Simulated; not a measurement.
Bulk crystal (GeP) after relaxation:

```
CELL_PARAMETERS angstrom
-1.78328 1.78328 2.87101
1.78328 -1.78328 2.87101
1.78328 1.78328 -2.87101
ATOMIC_POSITIONS crystal
Ge 0.00360 0.00360 0.00000
P 0.42340 0.42340 0.00000
```

Miller indices refer to the conventional cell of I4mm (No. 107), a = 3.567 Å, b = 3.567 Å, c = 5.742 Å, α = 90.00°, β = 90.00°, γ = 90.00°.

The (001) slab of 8 planes, 9.1 Å thick with 15 Å of vacuum as cut; outer planes Ge (top) and P (bottom).

Method: DFT PBE, scalar-relativistic, plane waves, PAW. Plane waves to 420 eV, a k mesh through Γ of 10×10×1 on the computed 8-atom cell and Gaussian smearing (0.10 eV); no spin polarisation. A dipole correction removes the field between periodic images along c.

The work function read from the bulk's Fermi level differs by 0.56 eV, so the slab's middle doesn't match the bulk reference (too thin, or relaxed to another structure or magnetic state).

Results for the relaxed slab:

```
Surface energy (mean of both faces)   : 0.84 J/m²
Work function                         : 4.59 eV (top), 5.71 eV (bottom)
Dipole of the slab along +c, per cell : 0.08 e·Å
```

Relaxation lowers the energy by 0.084 J/m² a face; the largest move is 0.380 Å.

```
plane (bottom to top) atoms spacing to next, bulk (Å) relaxed (Å) change (%)
                    1      P                      0.461        0.639       +38.8
                    2     Ge                      2.411        2.411         0.0
                    3      P                      0.461        0.480        +4.3
                    4     Ge                      2.411        2.421        +0.4
                    5      P                      0.461        0.532       +15.5
                    6     Ge                      2.411        2.375        -1.5
                    7      P                      0.461        0.834       +81.1
                    8     Ge
```

Wall times, where recorded: PBE single point (2 runs, 2 to 8 atoms), 12 to 21 s each on one thread (processor not recorded); PBE cell relaxation (2 atoms), 27 s on 4 threads of Intel Xeon at 2.3 GHz; PBE relaxation (8 atoms), 2.9 min on one thread (processor not recorded). This isn't a like-for-like benchmark. Some hosts were shared with other jobs. The program was a development build.
